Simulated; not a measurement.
**CaF2 (Pnma) by several functionals**

All numbers come from a PAW code. Spin-unpolarised throughout; all numbers are computed.

The cell is CaF2 (Pnma) from a database structure; cell and atoms were relaxed with r2SCAN. Space group Pnma (No. 62), orthorhombic; conventional cell a = 5.927 Å, b = 3.563 Å, c = 6.972 Å, 12.27 Å³ an atom. Around Ca lie 9 F at 2.29–2.73 Å; around F lie 5 Ca at 2.36–2.73 Å; around F lie 4 Ca at 2.29–2.34 Å.

```
Ca F
1.0
     5.92706    0.00000    0.00000
     0.00000    3.56310    0.00000
     0.00000    0.00000    6.97177
Ca F
4 8
Direct
  0.24918 0.25000 0.88896
  0.75082 0.75000 0.11104
  0.74918 0.25000 0.61104
  0.25082 0.75000 0.38896
  0.47894 0.25000 0.16455
  0.52106 0.75000 0.83545
  0.97894 0.25000 0.33545
  0.02106 0.75000 0.66455
  0.64269 0.75000 0.42607
  0.35731 0.25000 0.57393
  0.14269 0.75000 0.07393
  0.85731 0.25000 0.92607
```

On this one geometry the levels give:

| level | k mesh | gap (eV) | kind | edges | least direct gap (eV) |
| --- | --- | --- | --- | --- | --- |
| PBE | 4×8×4 | 7.84 | direct | Γ | 7.84 |
| r2SCAN | 4×8×4 | 8.73 | direct | Γ | 8.73 |
| HSE06 | 4×4×2 | 10.02 | direct | Γ | 10.02 |
| PBE0 | 4×4×2 | 10.77 | direct | Γ | 10.77 |

PBE: smearing of 0.02 eV; the others have fixed occupations.
Wave cutoffs: 420 eV, 500 eV (r2SCAN).

The HSE06 gap is direct at Γ: 10.02 eV.

r2SCAN covers 41 % of the step from PBE to HSE06. All these functionals give a gap of the same kind, direct.

r2SCAN (ground state on 4×6×4): The electronic dielectric tensor ε∞ is 2.32, 2.33 and 2.34 along x, y and z. Born charges, averaged over directions: Ca +2.38, F -1.19 e. The program notes that the ground state's band table doesn't vouch for all the bands that the response reads.

The meshes of the hybrids are coarse, so their gaps aren't converged to the digits shown.

Run times: 7 timed runs behind this (inputs of 12 atoms) needed 5.2 to 37 s of wall time each (median 30 s), on one NVIDIA H100 GPU, with 2 threads of AMD EPYC 7R13 (Zen 3). Among them: r2SCAN single point, 5.2 s; PBE band structure, 5.8 s; PBE relaxation, 23 s; r2SCAN relaxation, 30 s; HSE06 single point, 31 s; PBE0 single point, 32 s. Each time covers all that its run computed. The hosts were shared, and the program was a development build.
